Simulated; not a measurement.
# TiO2 (Pbcn): a series of runs, part 2 of 2

**4. Relaxation of cell and atoms, r2SCAN+U**

The input, input.yaml:

```yaml
crystal:
  lattice:
    - [4.54534955, 0.0, 0.0]
    - [0.0, 5.51961944, 0.0]
    - [0.0, 0.0, 4.90919686]
  atoms:
    - { symbol: Ti, position: [0.0, 0.17299093, 0.75] }
    - { symbol: Ti, position: [0.5, 0.32700907, 0.25] }
    - { symbol: Ti, position: [0.0, 0.82700907, 0.25] }
    - { symbol: Ti, position: [0.5, 0.67299093, 0.75] }
    - { symbol: O, position: [0.27145062, 0.38172464, 0.91864908] }
    - { symbol: O, position: [0.77145062, 0.11827536, 0.08135092] }
    - { symbol: O, position: [0.22854938, 0.11827536, 0.41864908] }
    - { symbol: O, position: [0.72854938, 0.38172464, 0.58135092] }
    - { symbol: O, position: [0.27145062, 0.61827536, 0.41864908] }
    - { symbol: O, position: [0.77145062, 0.88172464, 0.58135092] }
    - { symbol: O, position: [0.22854938, 0.88172464, 0.91864908] }
    - { symbol: O, position: [0.72854938, 0.61827536, 0.08135092] }
hamiltonian:
  xc: r2scan
  pseudopotentials: { kind: paw }
  hubbard: { sites: [{ species: Ti, l: d, u_eff: 3.0 }] }
kpoints:
  mp_grid: { grid: [6, 5, 6] }
scf:
  occupations: { method: fermi_dirac, width: 0.05 }
output:
  forces: true
  stress: true
  eigenvalues: true
  write_density: true
  write_potential: true
  elf: true
  volumetric_format: npy
relax:
  f_tol: 0.01
  max_steps: 40
  cell: { stress_tol: 0.05 }
```

Potentials or basis: built-in PAW.

Run with:

```console
$ dft run input.yaml --threads 4 --pin off --max-ram 11264MiB --backend cpu --events-out ev --progress --plain --runs-dir out
```

Log:

```text
Warning: RAYON_NUM_THREADS=4 ignored (pool sized by the plan → 4); use --threads N
Ti: projections on atomic orbitals take those of the free atom [Ne] 3s2 3p6 3d2 4s2, of charge +0.00 (hamiltonian.pseudopotentials.projection_atoms); the dataset's partial waves leave at most 4.1e-7 of an orbital's norm unspanned inside its sphere
O: projections on atomic orbitals take those of the free atom [He] 2s2 2p4, of charge +0.00 (hamiltonian.pseudopotentials.projection_atoms); the dataset's partial waves leave at most 1.9e-8 of an orbital's norm unspanned inside its sphere
Engine: dft, aarch64-unknown-linux-gnu
Pseudopotentials: kind: paw
Pseudopotential: Ti, paw, valence charge 12, recommended cutoff 500 eV (meta_gga), Ti.paw
Pseudopotential: O, paw, valence charge 6, recommended cutoff 500 eV (meta_gga), O.paw
Functional definition: r2SCAN
  parameter k0 = 0.174
  parameter k1 = 0.065
  parameter a1 = 4.9479
  exchange = r2scan_x(k0 = k0, k1 = k1, a1 = a1)
  correlation = r2scan_c
Crystal: 12 atoms, lattice volume = 123.165 Å³
Basis set: ecut = 500 eV, 3117 PW (Γ), exchange–correlation on 144×180×144 points (64 copies of the dense FFT grid, shifted against one another)
Bands: 60, of which v1, the nominal top of the filled ones, is band 48 counted from 1 (47 counted from 0)
Symmetry: 8 space group operations
Space group: Pbcn (ITA 60), of the structure as read, at distance tolerance 5.0e-5 Å
k-points: 48 of 180
[... 138 lines left out ...]
  k-point 1: bands = ["-50.6768", "-50.6574", "-50.6485", "-50.6455", "-25.9761", "-25.9356", "-25.8913", "-25.8723", "-25.8027", "-25.7848", "-25.7823", "-25.7536", "-25.7332", "-25.7303", "-25.7111", "-25.7040", "-9.9809", "-8.8062", "-8.7089", "-8.5647", "-8.3703", "-8.3502", "-8.3474", "-8.2001", "3.8415", "4.2156", "4.3143", "4.3361", "4.4872", "4.8374", "5.0511", "5.2242", "5.5854", "5.6497", "6.0525", "6.3777", "6.4965", "6.6883", "6.6977", "6.7241", "7.1049", "7.5714", "7.8059", "7.9861", "8.2643", "8.4415", "8.7019", "8.8010", "12.2705", "12.2822", "12.3108", "12.3320", "12.3827", "12.7017", "12.8797", "12.9848", "13.3821", "13.4678", "13.6612", "13.9388"]
  k-point 2: bands = ["-50.6704", "-50.6552", "-50.6521", "-50.6502", "-25.9560", "-25.9349", "-25.9303", "-25.8448", "-25.8154", "-25.7598", "-25.7547", "-25.7525", "-25.7406", "-25.7399", "-25.7390", "-25.7129", "-9.7130", "-8.9779", "-8.7295", "-8.6584", "-8.4326", "-8.2900", "-8.2759", "-8.2739", "3.9561", "3.9968", "4.3625", "4.5642", "4.6516", "4.8753", "5.0306", "5.1927", "5.4821", "5.8153", "5.9782", "6.1452", "6.5478", "6.6345", "6.8651", "6.8993", "7.0420", "7.2665", "7.7399", "8.0451", "8.0597", "8.5300", "8.5576", "8.6653", "12.1941", "12.2131", "12.4177", "12.4603", "12.7226", "12.8342", "12.8694", "13.1563", "13.4216", "13.4636", "13.5577", "13.8567"]
  k-point 47: bands = ["-50.6552", "-50.6552", "-50.6552", "-50.6552", "-25.9431", "-25.9431", "-25.9431", "-25.9431", "-25.7557", "-25.7557", "-25.7557", "-25.7557", "-25.7234", "-25.7234", "-25.7234", "-25.7234", "-8.9403", "-8.9403", "-8.9403", "-8.9403", "-8.4099", "-8.4099", "-8.4099", "-8.4099", "4.2400", "4.2400", "4.2400", "4.2400", "4.8631", "4.8631", "4.8631", "4.8631", "5.9848", "5.9848", "5.9848", "5.9848", "6.9594", "6.9594", "6.9594", "6.9594", "7.5603", "7.5603", "7.5603", "7.5603", "8.0564", "8.0564", "8.0564", "8.0564", "12.4188", "12.4188", "12.4188", "12.4188", "12.8776", "12.8776", "12.8776", "12.8776", "13.2931", "13.2931", "13.2931", "13.2931"]
Occupation matrices written to <dir>
--- Relaxed structure (6 steps of the walk, 6 accepted, 1 SCFs on fresh bases) ---
  F+E_penalty+E_count = -14575.48654670 eV   max|allowed force component| = 5.007e-4 eV/Å   (the final SCF, on the basis selected at the relaxed cell)
  cell:  # Å, volume = 123.7371 Å³
    - [4.553654896070719, 0.0, 0.0]
    - [0.0, 5.508809609010841, 0.0]
    - [0.0, 0.0, 4.9326699829948195]
  atoms:
    - { symbol: Ti, position: [5.963249693774951e-21, 0.1703924052672767, 0.75] }
    - { symbol: Ti, position: [0.5, 0.32960759473272333, 0.25] }
    - { symbol: Ti, position: [5.963249693774951e-21, 0.829607594732723, 0.25] }
    - { symbol: Ti, position: [0.5, 0.6703924052672768, 0.75] }
    - { symbol: O, position: [0.27215714595723656, 0.3830668857773454, 0.919000788074722] }
    - { symbol: O, position: [0.7721571459572366, 0.11693311422265465, 0.08099921192527772] }
    - { symbol: O, position: [0.2278428540427634, 0.11693311422265465, 0.41900078807472224] }
    - { symbol: O, position: [0.7278428540427633, 0.3830668857773454, 0.5809992119252777] }
    - { symbol: O, position: [0.27215714595723656, 0.6169331142226546, 0.41900078807472224] }
    - { symbol: O, position: [0.7721571459572366, 0.8830668857773453, 0.5809992119252777] }
    - { symbol: O, position: [0.2278428540427634, 0.8830668857773453, 0.919000788074722] }
    - { symbol: O, position: [0.7278428540427633, 0.6169331142226546, 0.08099921192527772] }
```

Wall time 1.9 min (4 threads of Arm Neoverse V1, shared host); peak memory 1.2 GiB.

What came out:

```yaml
Free_energy: -14575.4865 eV
Relaxed_volume: 10.31 Å³/atom
Relaxed_cell: a = 4.554 Å, b = 5.509 Å, c = 4.933 Å, α = 90.00°, β = 90.00°, γ = 90.00°
Space_group_after_relaxing_to_0.05_Å: Pbcn (No. 60)
Energy_gained_by_relaxing: 1.0 meV/atom
Ionic_steps: 7
Pressure_after_relaxing: 0.0 GPa
Band_gap_on_the_k_mesh: 3.29 eV, indirect (least direct gap 3.34 eV)
```

Step by step:
```csv
step,energy change (eV),largest force (eV/Å),volume (Å³)
1,0.0000,0.1419,123.16
2,-0.0063,0.1311,123.63
3,-0.0089,0.0978,123.86
4,-0.0109,0.0510,123.77
5,-0.0120,0.0199,123.70
6,-0.0121,0.0007,123.74
7,-0.0124,0.0007,123.74
```

Final structure:
```
CELL_PARAMETERS angstrom
4.55365 0.00000 0.00000
0.00000 5.50881 0.00000
0.00000 0.00000 4.93267
ATOMIC_POSITIONS crystal
Ti 0.00000 0.17039 0.75000
Ti 0.50000 0.32961 0.25000
Ti 0.00000 0.82961 0.25000
Ti 0.50000 0.67039 0.75000
O 0.27216 0.38307 0.91900
O 0.77216 0.11693 0.08100
O 0.22784 0.11693 0.41900
O 0.72784 0.38307 0.58100
O 0.27216 0.61693 0.41900
O 0.77216 0.88307 0.58100
O 0.22784 0.88307 0.91900
O 0.72784 0.61693 0.08100
```

Eigenvalues of the final occupation matrices:
| site | spin | trace | eigenvalues |
| --- | --- | --- | --- |
| site 1 | 1 | 1.02 | 0.14 0.14 0.17 0.28 0.29 |
| site 2 | 1 | 1.02 | 0.14 0.14 0.17 0.28 0.29 |
| site 3 | 1 | 1.02 | 0.14 0.14 0.17 0.28 0.29 |
| site 4 | 1 | 1.02 | 0.14 0.14 0.17 0.28 0.29 |

Caveat: odd divisions of the mesh miss points on the zone boundary, where band edges often lie, so the gap on the mesh can be too wide; the plane-wave basis is chosen anew once the cell has moved, so the energies of steps on either side of that aren't comparable; the PAW data sets come from PBE, with cores solved anew for the run's functional, which leaves a small shift of forces and pressure. A k mesh can miss the band edges.

**5. Single point, PBE**

input.yaml: that of step 4 with these lines changed.

```diff
@@ -19,5 +19,4 @@
 hamiltonian:
-  xc: r2scan
+  xc: pbe
   pseudopotentials: { kind: paw }
-  hubbard: { sites: [{ species: Ti, l: d, u_eff: 3.0 }] }
 kpoints:
@@ -26,2 +25,4 @@
   occupations: { method: fermi_dirac, width: 0.05 }
+basis:
+  ecutwfc: "600 eV"
 output:
@@ -30,9 +31 @@
   eigenvalues: true
-  write_density: true
-  write_potential: true
-  elf: true
-  volumetric_format: npy
-relax:
-  f_tol: 0.01
-  max_steps: 40
-  cell: { stress_tol: 0.05 }
```

Run with:

```console
$ dft run input.yaml --threads 4 --pin off --max-ram 11264MiB --backend cpu --events-out ev --progress --plain --runs-dir out
```

Run time: 7.8 s. Hardware: 4 threads of Arm Neoverse V1, shared host; peak memory 0.87 GiB.

Results (log left out):

| Item | Value |
| --- | --- |
| Free energy | -14554.6880 eV |
| Pressure | 4.1 GPa |
| Largest force | 0.117 eV/Å |
| Band gap on the k mesh | 2.62 eV, indirect (least direct gap 2.67 eV) |

Forces on the atoms (eV/Å):
```
Ti   0.000  0.117  0.000
Ti   0.000 -0.117  0.000
Ti   0.000 -0.117  0.000
Ti   0.000  0.117  0.000
O   -0.053 -0.038 -0.004
O   -0.053  0.038  0.004
O    0.053  0.038 -0.004
O    0.053 -0.038  0.004
O   -0.053  0.038 -0.004
O   -0.053 -0.038  0.004
O    0.053 -0.038 -0.004
O    0.053  0.038  0.004
```

Stress tensor (GPa, compression positive):
```
4.09 0.00 0.00
0.00 4.14 0.00
0.00 0.00 3.97
```

Levels at points of the mesh, in eV from the valence-band top:
```
             k point  band 44  band 45  band 46  band 47  band 48  band 49  band 50  band 51  band 52  band 53
  (0.00, 0.00, 0.00)    -0.55    -0.53    -0.43    -0.03     0.00     2.67     2.68     2.82     2.83     2.84
 (0.00, 0.00, -0.50)    -1.04    -0.45    -0.45    -0.31    -0.31     2.62     2.62     3.03     3.03     3.52
 (-0.50, 0.00, 0.00)    -1.29    -0.50    -0.50    -0.26    -0.26     3.10     3.10     3.24     3.24     3.56
(-0.50, 0.00, -0.50)    -1.28    -0.50    -0.50    -0.50    -0.50     2.98     2.98     2.98     2.98     3.53
```

Caveat: odd divisions of the mesh miss points on the zone boundary, where band edges often lie, so the gap on the mesh can be too wide. A k mesh can miss the band edges.

**6. Overview**

```csv
task,level,U,cell,cutoff (eV),hubbard projectors,double counting,gap on the mesh (eV),pressure (GPa),relaxed volume (Å³/atom)
relaxation of cell and atoms,LDA,-,relaxed,420,-,-,2.68,0.0,9.87
relaxation of cell and atoms,RPBE,-,relaxed,420,-,-,2.62,0.0,10.74
relaxation of cell and atoms,r2SCAN+U,Ti d U = 3 eV,relaxed,500,ortho-atomic (the default),fll (the default),3.29,0.0,10.31
single point,PBE,-,as given,600,-,-,2.62,4.1,-
```

Alike in all rows: potentials or basis built-in PAW; no spin polarisation; k mesh 6 × 5 × 6; smearing fermi-dirac 0.05 eV.

Caveats: odd divisions of the mesh miss points on the zone boundary, where band edges often lie, so the gap on the mesh can be too wide; the plane-wave basis is chosen anew once the cell has moved, so the energies of steps on either side of that aren't comparable (some runs); the PAW data sets come from PBE, with cores solved anew for the run's functional, which leaves a small shift of forces and pressure (some runs).

Absolute energies hang on the potentials; compare differences alone.
